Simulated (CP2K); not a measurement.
# MoSe2 (R3m) in CP2K: equation of state

Aim: energy against volume of MoSe2 in PBE, for its equilibrium volume and stiffness.

Program: CP2K 2026.2. These are calculated values, not measurements. Logs are shortened: lines on timing, memory, paths and dates and some standing lists are left out, and cuts for length are marked.

### 1 Starting point

The structure is trigonal, space group R3m (No. 160). Conventional cell: a = 3.320 Å, b = 3.320 Å, c = 20.579 Å, α = 90.00°, β = 90.00°, γ = 120.00°. Mo (site symmetry 3m) has 6 Se at 2.53 Å as nearest neighbours. Se (site symmetry 3m) has 3 Mo at 2.53 Å as nearest neighbours. Around Se (site symmetry 3m) lie 3 Mo at 2.53 Å.

Measurements of this composition are mostly on another form, of space group No. 194.

### 2 Single point, PBE, 21.83 Å³/atom

The input, mose2_eos.inp:

```
&GLOBAL
  PROJECT mose2_eos
  RUN_TYPE ENERGY_FORCE
  PRINT_LEVEL LOW
&END GLOBAL
&FORCE_EVAL
  METHOD QS
  STRESS_TENSOR ANALYTICAL
  &DFT
    BASIS_SET_FILE_NAME BASIS_MOLOPT_UZH
    POTENTIAL_FILE_NAME POTENTIAL_UZH
    &MGRID
      CUTOFF 450
      REL_CUTOFF 60
      NGRIDS 5
    &END MGRID
    &QS
      METHOD GPW
      EPS_DEFAULT 1.0E-10
    &END QS
    &KPOINTS
      SCHEME MONKHORST-PACK 9 9 9
      GAMMA_CENTERED T
      SYMMETRY T
      SYMMETRY_BACKEND SPGLIB
    &END KPOINTS
    &SCF
      SCF_GUESS ATOMIC
      EPS_SCF 1.0E-6
      MAX_SCF 100
      ADDED_MOS 15
      CHOLESKY OFF
      EPS_EIGVAL 1.0E-7
      &DIAGONALIZATION ON
        ALGORITHM STANDARD
      &END DIAGONALIZATION
      &MIXING ON
        METHOD BROYDEN_MIXING
        ALPHA 0.4
        BETA 1.5
        NBUFFER 8
      &END MIXING
      &SMEAR ON
        METHOD FERMI_DIRAC
        ELECTRONIC_TEMPERATURE [K] 580.226
      &END SMEAR
    &END SCF
    &XC
      &XC_FUNCTIONAL
        &GGA_X_PBE
        &END GGA_X_PBE
        &GGA_C_PBE
        &END GGA_C_PBE
      &END XC_FUNCTIONAL
    &END XC
    &PRINT
      &KPOINTS ON
      &END KPOINTS
      &MULLIKEN ON
      &END MULLIKEN
      &MO ON
        ENERGIES T
        OCCUPATION_NUMBERS T
        &EACH
          QS_SCF 0
        &END EACH
        ADD_LAST NUMERIC
      &END MO
    &END PRINT
  &END DFT
  &SUBSYS
    &CELL
      A 7.1225771781 0.0000000000 0.0000000000
      B 6.3487484814 3.2286991772 0.0000000000
      C 6.3487484814 1.5216170640 2.8476621793
      PERIODIC XYZ
    &END CELL
    &COORD
      SCALED
      Mo  0.6667599600 0.6667599600 0.6667599600
      Se  0.2530624500 0.2530624500 0.2530624500
      Se  0.4138445900 0.4138445900 0.4138445900
    &END COORD
    &KIND Mo
      BASIS_SET TZVP-MOLOPT-PBE-GTH-q14
      POTENTIAL GTH-PBE-q14
    &END KIND
    &KIND Se
      BASIS_SET TZVP-MOLOPT-PBE-GTH-q6
      POTENTIAL GTH-PBE-q6
    &END KIND
    &PRINT
      &ATOMIC_COORDINATES ON
      &END ATOMIC_COORDINATES
      &CELL ON
      &END CELL
      &SYMMETRY ON
      &END SYMMETRY
    &END PRINT
  &END SUBSYS
  &PRINT
    &FORCES ON
    &END FORCES
    &STRESS_TENSOR ON
    &END STRESS_TENSOR
  &END PRINT
&END FORCE_EVAL
```

Potentials or basis: POTENTIAL_UZH Mo GTH-PBE-q14, Se GTH-PBE-q6; TZVP-MOLOPT-PBE-GTH basis.

Launch:

```
OMP_NUM_THREADS=1 cp2k.psmp -i mose2_eos.inp -o mose2_eos.out
```

mose2_eos.out:

```text

 CP2K| version string:                                       CP2K version 2026.2
 CP2K| Input file name                                             mose2_eos.inp

 GLOBAL| Force Environment number                                              1
 GLOBAL| Basis set file name                                    BASIS_MOLOPT_UZH
 GLOBAL| Potential file name                                       POTENTIAL_UZH
 GLOBAL| MM Potential file name                                     MM_POTENTIAL
 GLOBAL| Coordinate file name                                      __STD_INPUT__
 GLOBAL| Method name                                                        CP2K
 GLOBAL| Project name                                                  mose2_eos
 GLOBAL| Run type                                                   ENERGY_FORCE
 GLOBAL| FFT library                                                       FFTW3
[... 6 lines left out ...]
 GLOBAL| Total number of message passing processes                             1
 GLOBAL| Number of threads for this process                                    1
 GLOBAL| CPU model name           Intel(R) Xeon(R) Platinum 8259CL CPU @ 2.50GHz

 CELL| Volume [angstrom^3]:                                            65.486716
 CELL| Vector a [angstrom]:       7.123     0.000     0.000   |a| =     7.122577
 CELL| Vector b [angstrom]:       6.349     3.229     0.000   |b| =     7.122577
 CELL| Vector c [angstrom]:       6.349     1.522     2.848   |c| =     7.122577
 CELL| Angle (b,c), alpha [degree]:                                    26.955922
 CELL| Angle (a,c), beta  [degree]:                                    26.955922
 CELL| Angle (a,b), gamma [degree]:                                    26.955922
 CELL| Numerically orthorhombic:                                              NO
 CELL| Periodicity                                                           XYZ

 CELL_REF| Volume [angstrom^3]:                                        65.486716
 CELL_REF| Vector a [angstrom     7.123     0.000     0.000   |a| =     7.122577
 CELL_REF| Vector b [angstrom     6.349     3.229     0.000   |b| =     7.122577
 CELL_REF| Vector c [angstrom     6.349     1.522     2.848   |c| =     7.122577
 CELL_REF| Angle (b,c), alpha [degree]:                                26.955922
 CELL_REF| Angle (a,c), beta  [degree]:                                26.955922
 CELL_REF| Angle (a,b), gamma [degree]:                                26.955922
 CELL_REF| Numerically orthorhombic:                                          NO
 CELL_REF| Periodicity                                                       XYZ
[... 10 lines left out ...]

  Total number of            - Atomic kinds:                                   2
                             - Atoms:                                          3
                             - Shell sets:                                     3
                             - Shells:                                        25
                             - Primitive Cartesian functions:                 14
                             - Cartesian basis functions:                     77
                             - Spherical basis functions:                     69

  Maximum angular momentum of- Orbital basis functions:                        3
                             - Local part of the GTH pseudopotential:          2
                             - Non-local part of the GTH pseudopotential:      4

 MODULE QUICKSTEP: ATOMIC COORDINATES IN ANGSTROM

   Atom Kind Element         X             Y             Z       Z(eff)     Mass
      1    1 Mo   42     13.215232      3.167321      1.898707  14.0000  95.9600
      2    2 Se   34      5.015717      1.202127      0.720636   6.0000  78.9600
      3    2 Se   34      8.202430      1.965893      1.178490   6.0000  78.9600

 Crystal Symmetry Information
       International Symbol:                                                 R3m
       Point Group Symbol:                                                    3m
       Schoenflies Symbol:                                                 C3v^5
       Number of Symmetry Operations:                                          6

 SCF PARAMETERS         Density guess:                                    ATOMIC
                        --------------------------------------------------------
                        max_scf:                                             100
[... 7 lines left out ...]
                        --------------------------------------------------------
                        level_shift [a.u.]:                             0.000000
                        added MOs                                        15    0
                        --------------------------------------------------------
                        Mixing method:                            BROYDEN_MIXING
[... 12 lines left out ...]
 BRILLOUIN| K-point scheme                                        Monkhorst-Pack
 BRILLOUIN| K-Point grid                                             9    9    9
 BRILLOUIN| Gamma-centered k-point mesh                                     ON
 BRILLOUIN| K-point symmetry accuracy                               0.100000E-05
 BRILLOUIN| K-Point point group symmetrization                                ON
 BRILLOUIN| Symmetry backend                                             SPGLIB
 BRILLOUIN| Symmetry reduction method                                    SPGLIB
 BRILLOUIN| Wavefunction type                                            COMPLEX
 BRILLOUIN| List of Kpoints [2 Pi/Bohr]                                       85
 BRILLOUIN| Number           Weight            X              Y              Z
 BRILLOUIN|     1           0.00274       -0.44444       -0.44444       -0.44444
 BRILLOUIN|     2           0.00823       -0.44444       -0.44444       -0.33333
 BRILLOUIN|     3           0.00823       -0.44444       -0.44444       -0.22222
 BRILLOUIN|     4           0.00823       -0.44444       -0.44444       -0.11111
 BRILLOUIN|     5           0.00823       -0.44444       -0.44444        0.00000
 BRILLOUIN|     6           0.00823       -0.44444       -0.44444        0.11111
[... 32 lines left out ...]
 BRILLOUIN|    39           0.00823       -0.44444        0.22222        0.22222
 BRILLOUIN|    40           0.01646       -0.44444        0.22222        0.33333
 [... further k-points ...]
 *******************************************************************************

 Extrapolation method: initial_guess

 Number of electrons:                                                         26
 Number of occupied orbitals:                                                 13
 Number of molecular orbitals:                                                28

 Number of orbital functions:                                                 69
 Number of independent orbital functions:                                     69

 SCF WAVEFUNCTION OPTIMIZATION

  Step     Update method      Time    Convergence         Total energy    Change
  ------------------------------------------------------------------------------
     1 NoMix/Diag. 0.40E+00   12.3     0.89617229       -87.1301509055 -8.71E+01
     2 Broy./Diag. 0.40E+00   16.0     0.14026700       -88.4419990788 -1.31E+00
     3 Broy./Diag. 0.40E+00   13.7     0.08372615       -87.3502706078  1.09E+00
     4 Broy./Diag. 0.40E+00   15.2     0.04526103       -86.7503582224  6.00E-01
     5 Broy./Diag. 0.40E+00   17.1     0.02737701       -86.8802246728 -1.30E-01
     6 Broy./Diag. 0.40E+00   16.1     0.01511562       -86.6759555452  2.04E-01
     7 Broy./Diag. 0.40E+00   15.6     0.00412061       -86.7499451115 -7.40E-02
     8 Broy./Diag. 0.40E+00   14.8     0.00306888       -86.7331700055  1.68E-02
     9 Broy./Diag. 0.40E+00   13.9     0.00143567       -86.7579548400 -2.48E-02
    10 Broy./Diag. 0.40E+00   14.2     0.00057745       -86.7521326818  5.82E-03
    11 Broy./Diag. 0.40E+00   14.1     0.00019618       -86.7530512584 -9.19E-04
    12 Broy./Diag. 0.40E+00   14.9     0.00013149       -86.7506311757  2.42E-03
    13 Broy./Diag. 0.40E+00   15.0     0.00001681       -86.7504251689  2.06E-04
    14 Broy./Diag. 0.40E+00   18.4     0.00002467       -86.7504728175 -4.76E-05
    15 Broy./Diag. 0.40E+00   14.3     0.00000177       -86.7504872199 -1.44E-05
    16 Broy./Diag. 0.40E+00   14.3     0.00000168       -86.7504949008 -7.68E-06
    17 Broy./Diag. 0.40E+00   14.7     0.00000045       -86.7504941602  7.41E-07

  *** SCF run converged in    17 steps ***

  Electronic density on regular grids:        -25.9999999998        0.0000000002
  Core density on regular grids:               25.9999999971       -0.0000000029
  Total charge density on r-space grids:       -0.0000000027
  Total charge density g-space grids:          -0.0000000027

  Overlap energy of the core charge distribution:               0.00000000009093
  Self energy of the core charge distribution:               -167.57380955712370
  Core Hamiltonian energy:                                     37.93347593142713
  Hartree energy:                                              54.93034463427757
  Exchange-correlation energy:                                -12.04050515960333
  Electronic entropic energy:                                  -0.00000000923762
  Fermi energy:                                                 0.28340935570483

  Total energy:                                               -86.75049416016904
  Total energy (extrapolated to T->0):                        -86.75049415555023

 MO| EIGENVALUES AND OCCUPATION NUMBERS FOR K POINT 1
 MO|
 MO|  Index      Eigenvalue [a.u.]        Eigenvalue [eV]             Occupation
 MO|      1              -1.979099             -53.854033               2.000000
 MO|      2              -1.032349             -28.091637               2.000000
 MO|      3              -1.026107             -27.921790               2.000000
 MO|      4              -1.026107             -27.921790               2.000000
 MO|      5              -0.265659              -7.228956               2.000000
 MO|      6              -0.232757              -6.333632               2.000000
[... 462 lines left out ...]
 MO|     27               0.906839              24.676353               0.000000
 MO|     28               0.971834              26.444951               0.000000
 MO| Sum:                                                              26.000000
 MO| E(Fermi):            0.283409 a.u.          7.711961 eV

 [... the levels of further k-points ...]

 !-----------------------------------------------------------------------------!
                     Mulliken Population Analysis

 #  Atom  Element  Kind  Atomic population                           Net charge
       1     Mo       1         14.546150                             -0.546150
       2     Se       2          5.727021                              0.272979
       3     Se       2          5.726829                              0.273171
 # Total charge                             26.000000                 -0.000000

 !-----------------------------------------------------------------------------!

 ENERGY| Total FORCE_EVAL ( QS ) energy [hartree]            -86.750493067423562

 FORCES| Atomic forces [hartree/bohr]
 FORCES|   Atom     x               y               z               |f|
 FORCES|      1  4.00931587E-04  9.60945633E-05  5.75925487E-05   4.16289808E-04
 FORCES|      2 -7.94351416E-03 -1.90384018E-03 -1.14127277E-03   8.24781960E-03
 FORCES|      3  7.54123700E-03  1.80742312E-03  1.08348689E-03   7.83013268E-03
 FORCES| Sum    -1.34556910E-06 -3.22496700E-07 -1.93327224E-07
 FORCES| Total atomic force                                       1.39711694E-06

 STRESS| Analytical stress tensor [bar]
 STRESS|                        x                   y                   z
 STRESS|      x        3.93061854733E+04   3.70137012777E+03   2.21892557494E+03
 STRESS|      y        3.70137012777E+03   2.47497859332E+04   5.31826970567E+02
 STRESS|      z        2.21892557494E+03   5.31826970567E+02   2.41814118123E+04
 STRESS| 1/3 Trace                                             2.94124610729E+04
 STRESS| Determinant                                           2.30686241591E+13

 STRESS| Eigenvectors and eigenvalues of the analytical stress tensor [bar]
 STRESS|                        1                   2                   3
 STRESS| Eigenvalues   2.38625947062E+04   2.38626751554E+04   4.05121133572E+04
 STRESS|      x          -0.093911022020     -0.252212653105      0.963104094871
 STRESS|      y          -0.193609601741      0.953537317876      0.230828736362
 STRESS|      z           0.976573623470      0.164788837700      0.138378455378
```

Run time: 4.7 min. Hardware: 1 thread of Intel Xeon Platinum 8259CL at 2.50GHz (Skylake/Cascade Lake), shared host; peak memory 0.88 GiB.

What came out:

```
Free energy            : -2360.6010 eV
Pressure               : 2.9 GPa
Largest force          : 0.424 eV/Å
Band gap on the k mesh : 1.19 eV, indirect (least direct gap 1.44 eV)
Mulliken charges       : Mo -0.55; Se +0.27 e
```

Caveat: Mulliken charges move with the basis; an odd mesh through Γ misses points on the zone boundary, where band edges often lie; the basis of atomic orbitals isn't converged, which shifts pressures, moduli and gaps.

### 3 Single point, PBE, 21.39 Å³/atom (volume scaled by 0.98)

mose2_eos.inp, as its differences from that of step 2:

```diff
@@ -11,2 +11,3 @@
     POTENTIAL_FILE_NAME POTENTIAL_UZH
+    WFN_RESTART_FILE_NAME previous-RESTART.kp
     &MGRID
@@ -27,3 +28,3 @@
     &SCF
-      SCF_GUESS ATOMIC
+      SCF_GUESS RESTART
       EPS_SCF 1.0E-6
@@ -72,5 +73,5 @@
     &CELL
-      A 7.1225771781 0.0000000000 0.0000000000
-      B 6.3487484814 3.2286991772 0.0000000000
-      C 6.3487484814 1.5216170640 2.8476621793
+      A 7.0747732063 0.0000000000 0.0000000000
+      B 6.3061381473 3.2070294023 0.0000000000
+      C 6.3061381473 1.5114045612 2.8285497767
       PERIODIC XYZ
```

Potentials or basis: POTENTIAL_UZH Mo GTH-PBE-q14, Se GTH-PBE-q6; TZVP-MOLOPT-PBE-GTH basis.

Launch:

```
OMP_NUM_THREADS=1 cp2k.psmp -i mose2_eos.inp -o mose2_eos.out
```

It took 3.7 min on 1 thread of Intel Xeon Platinum 8259CL at 2.50GHz (Skylake/Cascade Lake), shared host; peak memory 0.88 GiB.

Results (log left out):

```yaml
Free_energy: -2360.5665 eV
Pressure: 5.5 GPa
Largest_force: 0.754 eV/Å
Band_gap_on_the_k_mesh: 1.21 eV, indirect (least direct gap 1.48 eV)
Mulliken_charges: Mo -0.56; Se +0.28 e
```

Caveat: Mulliken charges move with the basis; an odd mesh through Γ misses points on the zone boundary, where band edges often lie; the basis of atomic orbitals isn't converged, which shifts pressures, moduli and gaps.

### 4 Single point, PBE, 22.27 Å³/atom (volume scaled by 1.02)

mose2_eos.inp, as its differences from that of step 3:

```diff
@@ -73,5 +73,5 @@
     &CELL
-      A 7.0747732063 0.0000000000 0.0000000000
-      B 6.3061381473 3.2070294023 0.0000000000
-      C 6.3061381473 1.5114045612 2.8285497767
+      A 7.1697479381 0.0000000000 0.0000000000
+      B 6.3907943987 3.2500819141 0.0000000000
+      C 6.3907943987 1.5316942919 2.8665214188
       PERIODIC XYZ
```

Potentials or basis: POTENTIAL_UZH Mo GTH-PBE-q14, Se GTH-PBE-q6; TZVP-MOLOPT-PBE-GTH basis.

Launch:

```
OMP_NUM_THREADS=1 cp2k.psmp -i mose2_eos.inp -o mose2_eos.out
```

mose2_eos.out:

```text

 CP2K| version string:                                       CP2K version 2026.2
 CP2K| Input file name                                             mose2_eos.inp

 GLOBAL| Force Environment number                                              1
 GLOBAL| Basis set file name                                    BASIS_MOLOPT_UZH
 GLOBAL| Potential file name                                       POTENTIAL_UZH
 GLOBAL| MM Potential file name                                     MM_POTENTIAL
 GLOBAL| Coordinate file name                                      __STD_INPUT__
 GLOBAL| Method name                                                        CP2K
 GLOBAL| Project name                                                  mose2_eos
 GLOBAL| Run type                                                   ENERGY_FORCE
 GLOBAL| FFT library                                                       FFTW3
[... 6 lines left out ...]
 GLOBAL| Total number of message passing processes                             1
 GLOBAL| Number of threads for this process                                    1
 GLOBAL| CPU model name           Intel(R) Xeon(R) Platinum 8259CL CPU @ 2.50GHz

[... 666 lines left out ...]

 !-----------------------------------------------------------------------------!

 ENERGY| Total FORCE_EVAL ( QS ) energy [hartree]            -86.751020463022215

 FORCES| Atomic forces [hartree/bohr]
 FORCES|   Atom     x               y               z               |f|
 FORCES|      1  3.78850361E-04  9.07984646E-05  5.44295725E-05   3.93363109E-04
 FORCES|      2 -2.23662027E-03 -5.36053810E-04 -3.21345723E-04   2.32230209E-03
 FORCES|      3  1.85730698E-03  4.45144396E-04  2.66849641E-04   1.92845832E-03
 FORCES| Sum    -4.62922825E-07 -1.10949387E-07 -6.65100532E-08
 FORCES| Total atomic force                                       4.80656733E-07

 STRESS| Analytical stress tensor [bar]
 STRESS|                        x                   y                   z
 STRESS|      x        1.36176767461E+04   2.80737385597E+03   1.68293707884E+03
 STRESS|      y        2.80737385597E+03   2.57710053073E+03   4.03362302874E+02
 STRESS|      z        1.68293707884E+03   4.03362302874E+02   2.14599513704E+03
 STRESS| 1/3 Trace                                             6.11359080464E+03
 STRESS| Determinant                                           5.26952840823E+10

 STRESS| Eigenvectors and eigenvalues of the analytical stress tensor [bar]
 STRESS|                        1                   2                   3
 STRESS| Eigenvalues   1.90419627375E+03   1.90425473816E+03   1.45323214020E+04
 STRESS|      x          -0.092646435792     -0.252677870477      0.963104631754
 STRESS|      y          -0.198368680317      0.952558612688      0.230828845823
 STRESS|      z           0.975738953104      0.169664324965      0.138374536060
```

Run time: 3.6 min. Hardware: 1 thread of Intel Xeon Platinum 8259CL at 2.50GHz (Skylake/Cascade Lake), shared host; peak memory 0.88 GiB.

What came out:

| Item | Value |
| --- | --- |
| Free energy | -2360.6153 eV |
| Pressure | 0.6 GPa |
| Largest force | 0.119 eV/Å |
| Band gap on the k mesh | 1.17 eV, indirect (least direct gap 1.40 eV) |
| Mulliken charges | Mo -0.53; Se +0.27 e |

Caveat: Mulliken charges move with the basis; an odd mesh through Γ misses points on the zone boundary, where band edges often lie; the basis of atomic orbitals isn't converged, which shifts pressures, moduli and gaps.

[end of part 1 of 2]
